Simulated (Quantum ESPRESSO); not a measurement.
Crystal: BW.

```
W B
1.0
     1.58091   -4.24112    0.00000
     1.58091    4.24112    0.00000
     0.00000    0.00000    3.09513
W B
2 2
Direct
  0.14461 0.85539 0.25000
  0.85539 0.14461 0.75000
  0.43898 0.56102 0.25000
  0.56102 0.43898 0.75000
```

The cell comes from a database or a generator and needn't be the stable form of this composition.

Base run:

```yaml
Program: Quantum ESPRESSO 7.5
Functional: PBEsol
Potentials_or_basis: GBRV 1.5 PBEsol
Cutoff: 762 eV
Density_cutoff: 6095 eV
k_mesh: 9 × 9 × 9
Occupations: fermi-dirac, width 0.05 eV
Spin: no spin polarisation
Hubbard_terms: W d U = 8 eV
```

Its results: band gap on the k mesh none (metal or under the smearing width); pressure -22.9 GPa; largest force 0.459 eV/Å.

Q: The run is repeated on the same cell with these changes: hubbard terms from W d U = 8 eV to none. What comes out?

A: Band gap on the k mesh none (metal or under the smearing width); pressure -3.4 GPa; largest force 0.040 eV/Å.

Caveats: U without spin polarisation on a metal has little footing (some runs); the U is typed as a test and isn't derived for this compound (some runs).

Wall-clock times with 4 atoms in the input: PBEsol single point, 64 s; PBEsol+U single point, 95 s. They ran on 2 MPI ranks of Arm Neoverse V2. Launch command: `OMP_NUM_THREADS=1 mpirun -n 2 pw.x -nk 2 -in pw.in > pw.out`. The times give a sense of scale, and aren't a controlled comparison. The hosts were shared with other jobs, which can slow a run.
